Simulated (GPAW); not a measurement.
The system is BP.

```
P B
1.0
     3.18832    0.00000    0.00000
    -1.59416    2.76116    0.00000
     0.00000    0.00000    5.29007
P B
2 2
Direct
  0.33333 0.66667 0.37459
  0.66667 0.33333 0.87459
  0.33333 0.66667 0.00041
  0.66667 0.33333 0.50041
```

Measurements of this composition are mostly on another form, of space group No. 216.

```yaml
Program: GPAW 26.7.0
Task: relaxation of cell and atoms
Functional: revPBE
Potentials_or_basis: the program's PAW data sets (release 1.2.1) made for this functional
Cutoff: 800 eV
Basis: pw
k_mesh: 7 × 7 × 4
Occupations: fermi-dirac, width 0.05 eV
Spin: no spin polarisation
```

At the start: pressure 4.1 GPa; volume 11.64 Å³/atom.

**Question.** Where does the relaxation end?

**Answer.** Over 3 steps the energy falls by 4.0 meV/atom and the volume is 11.93 Å³/atom (+2.5 %); space group P6_3mc (No. 186, to 0.05 Å).

The path:
```csv
step,energy change (eV),largest force (eV/Å),pressure (GPa),volume (Å³)
1,0.0000,0.0040,4.13,46.57
2,-0.0037,0.0011,3.57,46.72
3,-0.0159,0.0149,0.08,47.72
```

Final structure:
```xyz
4
Lattice="3.2155 0.0000 0.0000 -1.6077 2.7847 0.0000 0.0000 0.0000 5.3298" Properties=species:S:1:pos:R:3 pbc="T T T"
P     0.0000    1.8565    1.9966
P     1.6077    0.9282    4.6615
B     0.0000    1.8565    0.0021
B     1.6077    0.9282    2.6670
```

Caveat: the real-space grid changes only in steps as the cell moves.

Timing: the revPBE cell relaxation behind this (4 atoms in its input) needed 67 s (wall time) on one thread of Arm Neoverse V1. The host was shared with other jobs.
